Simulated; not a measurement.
## Is this ZnSnO3 structure a true minimum?

It was relaxed at this level from a Materials Project cell.

The calculation used DFT PBE, scalar-relativistic, plane waves, PAW. Cutoff 420 eV; k points 6×6×6 on the computed 10-atom cell (Γ-centred); Gaussian smearing, width 0.02 eV; no spin polarisation.

The cell below (10 atoms, space group R3c (No. 161)) is relaxed within its symmetry.

```cif
data_structure
_symmetry_space_group_name_H-M 'P 1'
_symmetry_Int_Tables_number 1
_cell_length_a 5.6520
_cell_length_b 5.6520
_cell_length_c 5.6520
_cell_angle_alpha 56.403
_cell_angle_beta 56.403
_cell_angle_gamma 56.403
_cell_volume 117.05
loop_
_atom_site_label
_atom_site_type_symbol
_atom_site_fract_x
_atom_site_fract_y
_atom_site_fract_z
_atom_site_occupancy
Zn1 Zn 0.28340 0.28340 0.28340 1
Zn2 Zn 0.78340 0.78340 0.78340 1
Sn1 Sn 0.00186 0.00186 0.00186 1
Sn2 Sn 0.50186 0.50186 0.50186 1
O1 O 0.89330 0.21338 0.60666 1
O2 O 0.60666 0.89330 0.21338 1
O3 O 0.21338 0.60666 0.89330 1
O4 O 0.10666 0.71338 0.39330 1
O5 O 0.71338 0.39330 0.10666 1
O6 O 0.39330 0.10666 0.71338 1
```

For the test it was strained at random (σ = 1.5 % a component), the atoms were moved at random (σ = 0.15 Å), and all was relaxed again on a coarse 4×4×4 mesh (in the run’s order of axes) with 0.10 eV smearing, with no symmetry imposed.

Q: Is the structure stable against such a distortion?

A: It returns, within 1 meV/atom of the unmoved cell on that mesh and with the same symmetry when read at 0.1 Å. So it is stable against the distortions that fit this cell and that this random move excites. Modes that don't fit the cell aren't tested.

Wall time of the runs with 10 atoms in the input, where recorded: PBE single point, 5.7 s; PBE cell relaxation (2 runs), 2.3 to 2.7 min each. They ran on one thread of Arm Neoverse V2. Launch command: `dft run input.yaml --threads 1 --pin off --max-ram 2560MiB --backend cpu --events-out ev --progress --plain --runs-dir out`. The times give a sense of scale, and aren't a controlled comparison. The hosts were shared with other jobs. The program was a development build.
